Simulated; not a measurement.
Theory: DFT PBE, scalar-relativistic, plane waves, PAW. Settings: cutoff 420 eV, Γ-centred meshes spaced at most about 0.3 Å⁻¹, and about 0.25 Å⁻¹ or finer for metals (2π included), Gaussian smearing. No spin polarisation.

These are static total energies at zero pressure.

Two relaxed structures of LaNi:

A.

Space group Cmcm (No. 63). a = 3.868 Å, b = 10.937 Å, c = 4.363 Å, α = 90.00°, β = 90.00°, γ = 90.00°
```
atom  site  symmetry       x       y       z
  La    4c       m2m  0.5000  0.6341  0.7500
  Ni    4c       m2m  0.5000  0.9266  0.7500
```

B.

Space group Fm-3m (No. 225). a = 5.814 Å, b = 5.814 Å, c = 5.814 Å, α = 90.00°, β = 90.00°, γ = 90.00°
```tsv
atom	site	symmetry	x	y	z
La	4b	m-3m	0.5000	0.0000	0.0000
Ni	4a	m-3m	0.0000	0.0000	0.0000
```

Question: Which would you expect to be lower, and how large is the difference?

Answer: A is lower, by 109 meV/atom. A has the CrB type, space group Cmcm (No. 63), 23.1 Å³/atom and no gap on its mesh; B has the rock salt type, space group Fm-3m (No. 225), 24.6 Å³/atom and no gap. Counting all near atoms (those within 1.25 times the shortest distance at each site; a plus sign parts nearer from farther groups), A has La 7+2, Ni 2+7 and B has La 6, Ni 6. The denser one is the lower, and pressure would at first widen the difference. Origin: A, reached from a Materials Project cell; B, invented.

A magnetic state wasn't ruled out in cells without spin, among them Cmcm. Cells relaxed within their symmetry can be saddle points.
